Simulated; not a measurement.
## Calculated B-11 NMR of the central transition for CdB2H8

Cell: a computed structure from the Materials Project (it need not be an observed phase), taken as it stands.

Space group P4_2nm (No. 102); a = 5.8648, c = 6.1722 Å.

```
site  Wyckoff  site symmetry       x       y       z
  Cd       2a           2.mm  0.5000  0.5000  0.4910
   B       4c            ..m  0.2359  0.7641  0.7295
  H7       8d              1  0.0456  0.6978  0.7863
 H15       4c            ..m  0.3721  0.6279  0.8088
 H19       4c            ..m  0.2222  0.7778  0.5336
```

One atom of each set is listed.

Computed with an electronic-structure code: DFT, PBE, plane waves and PAW, scalar-relativistic, 420 eV cutoff, Γ-centred 5×5×5 k-points, Fermi–Dirac smearing 0.02 eV.

B-11 has I = 3/2 and Q = 40.59 mb (Pyykkö 2018); at 9.4 T its Larmor frequency is ν₀ = 128.4 MHz. Only the quadrupole interaction is simulated: positions count from each site's isotropic chemical shift, and J coupling is left out, as are shift anisotropy and dipolar coupling, which fast spinning averages.

Simulated pattern of one B site (fast magic-angle spinning, Gaussian broadening 0.02 kHz):

```
offset (kHz)  height
     -0.4395       0
     -0.4257       2
     -0.4120       6
     -0.3982       8
     -0.3844       8
     -0.3706       8
     -0.3568       9
     -0.3431       9
     -0.3293       9
     -0.3155      10
     -0.3017      14
     -0.2880      32
     -0.2742      50
     -0.2604      66
     -0.2466      89
     -0.2329      85
     -0.2191      69
     -0.2053      62
     -0.1915      59
     -0.1778      58
     -0.1640      58
     -0.1502      60
     -0.1364      63
     -0.1227      69
     -0.1089      80
     -0.0951     100
     -0.0813      98
     -0.0676      78
     -0.0538      65
     -0.0400      41
     -0.0262       9
     -0.0125       0
```

(1) Which |C_Q| and η does the pattern imply?

Answers

(1) The pattern spans 0.385 kHz before broadening and its centre of gravity is at -0.170 kHz, which fixes P_Q; the places of the horns and steps fix η. That gives P_Q = 0.934 MHz, |C_Q| = 0.926 MHz and η = 0.22. The sign of C_Q can't be read from the pattern.

The run behind this (22 atoms in its input) took 21 s of wall time on one thread of Arm Neoverse V2. The command was `dft run input.yaml --threads 1 --pin off --max-ram 2560MiB --backend cpu --events-out ev --progress --plain --runs-dir out`. The host was shared, and the program was a development build.
